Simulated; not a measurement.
# Band structure of SnIr

```
CELL_PARAMETERS angstrom
3.98000 0.00000 0.00000
-1.99000 3.44678 0.00000
0.00000 0.00000 5.63000
ATOMIC_POSITIONS crystal
Sn 0.33333 0.66667 0.25000
Sn 0.66667 0.33333 0.75000
Ir 0.00000 0.00000 0.00000
Ir 0.00000 0.00000 0.50000
```

Atoms are numbered in the order listed.

The cell comes from COD entry 1538816, which wasn't checked; take it as a given geometry. It differs from other determinations.

No spin–orbit coupling, which matters for the heavy atoms here.

Computed with DFT, PBE, all-electron LAPW, scalar-relativistic.

The runs use a Γ-centred 11×11×7 k mesh, Fermi–Dirac smearing of 0.05 eV, basis error target 1 meV/atom, no spin polarisation.

Points in fractions of the reciprocal vectors of this cell: Γ (0, 0, 0), M (0.5, 0, 0), K (0.333, 0.333, 0), A (0, 0, 0.5), L (0.5, 0, 0.5), H (0.333, 0.333, 0.5). The path joins them by straight lines in the order Γ–M–K–Γ–A–L–H–A–L; legs that retrace an earlier one aren't tabulated. Energies are in eV from the Fermi level.

Task: Is there a gap?

Result: none: bands cross the Fermi level, a metal.

Task: List the levels between -14 and 8 eV at the symmetry points.

Result: 
Γ: -11.05, -6.33, -5.87, -4.21 (×2), -4.20, -2.75 (×2), -1.91 (×2), -0.49 (×2), 2.67, 2.87 (×2), 4.88, 5.14, 7.17 (×2), 7.52 (×2)
M: -8.42, -7.63, -6.11, -4.19, -3.94, -3.78, -1.72 (×2), -1.70, -1.49, -1.27, -0.87, -0.74, -0.55, -0.44, 2.94, 3.85, 6.48, 6.78, 7.05, 7.89
K: -7.62 (×2), -6.28, -4.58 (×2), -2.97 (×2), -2.81, -1.20 (×2), -0.97, -0.63 (×2), -0.52, 1.70 (×2), 3.72 (×2), 4.38
A: -9.70 (×2), -3.20 (×4), -3.14 (×2), -1.95 (×4), 1.64 (×2), 5.49 (×4), 6.83 (×2)
L: -7.80 (×2), -5.34 (×2), -3.18 (×2), -2.96 (×2), -1.54 (×2), -1.42 (×2), -1.26 (×2), 2.88 (×2), 4.99 (×2), 6.18 (×2)
H: -7.56 (×2), -4.51 (×2), -4.26 (×2), -3.00 (×2), -1.85 (×4), 0.22 (×2), 0.35 (×2), 7.07 (×2)

The run behind this (4 atoms in its input) needed 2.8 min of wall time on one thread (processor not recorded). The program was a development build.
